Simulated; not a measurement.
Runs of the program on MnS. Symmetry: Fm-3m, No. 225, cubic system. Conventional cell: a = 5.209 Å, b = 5.209 Å, c = 5.209 Å, α = 90.00°, β = 90.00°, γ = 90.00°. Around Mn (site symmetry m-3m) lie 6 S at 2.60 Å. S (site symmetry m-3m) has 6 Mn at 2.60 Å as nearest neighbours.

```tsv
task	level	cell	k mesh	cutoff (eV)	smearing	gap on the mesh (eV)	pressure (GPa)	moment (μB)	relaxed volume (Å³/atom)
relaxation of cell and atoms	PBE+D3(BJ)	relaxed	9 × 9 × 9	-	fermi-dirac 0.05 eV	-	0.0	4.35	15.82
single point	PBE	as given	9 × 9 × 9	217	gaussian 0.014 eV	none	-2.8	4.72	-
single point	PBE	as given	9 × 9 × 9	217	gaussian 0.028 eV	none	-2.8	4.72	-
band structure	LDA	as given	9 × 9 × 9	217	fermi-dirac 0.05 eV	-	-11.6	4.57	-
single point	PBE	as given	9 × 9 × 9	217	gaussian 0.05 eV	none	-2.8	4.72	-
elastic constants	PBEsol	as given	7 × 7 × 7	231	fermi-dirac 0.05 eV	none	(a)	4.67	-
single point	PBE	as given	9 × 9 × 9	217	gaussian 0.015 eV	none	-2.8	4.72	-
single point	PBE	as given	9 × 9 × 9	217	gaussian 0.013 eV	none	-2.8	4.72	-
relaxation of cell and atoms	LDA	relaxed	9 × 9 × 9	-	fermi-dirac 0.05 eV	-	0.0	3.63	13.87
single point	PBE	as given	9 × 9 × 9	217	gaussian 0.024 eV	none	-2.8	4.72	-
elastic constants	LDA	as given	7 × 7 × 7	232	fermi-dirac 0.05 eV	none	(c)	(b)	-
relaxation of cell and atoms	PBEsol+D4	relaxed	9 × 9 × 9	-	fermi-dirac 0.05 eV	-	0.0	3.94	14.46
```

Alike in all rows: potentials or basis all-electron LAPW, scalar-relativistic; spin collinear, ferromagnetic start; basis error allowed 0.001 eV/atom.

Problem. Estimate the missing entries.

Solution. (a) -7.5; (b) 4.58; (c) -11.5.

Caveats: a cell with one magnetic atom can't hold antiferromagnetic order, which such compounds often take; semilocal functionals often make such compounds metallic where correlation or magnetic order opens a gap, which also shifts bond lengths (some runs); the k mesh is thin for a metal, which can move the energy by tens of meV per atom (some runs); a metal's response needs a denser mesh (some runs); the cell is more than 3 GPa from zero pressure, which shifts response properties (some runs); elastic constants of metals need much finer meshes, so these are rough (some runs); the volume moved by over 15 % (some runs).

A gap of «none» marks a metal or a gap under the smearing width.

Wall time of the runs with 2 atoms in the input: PBE single point (6 runs), 6.2 to 8.4 s each; LDA band structure, 10 s; LDA cell relaxation, 33 s; PBEsol+D4 cell relaxation, 34 s; PBEsol elastic-constant run, 37 s; PBE+D3(BJ) cell relaxation, 41 s; LDA elastic-constant run, 43 s. They ran on 2 threads of Arm Neoverse V1 or Arm Neoverse V2. Launch command: `dft run input.yaml --threads 2 --pin off --max-ram 6144MiB --backend cpu --events-out ev --progress --plain --runs-dir out`. This isn't a like-for-like benchmark. The hosts were shared, so the times are rough. The program was a development build.
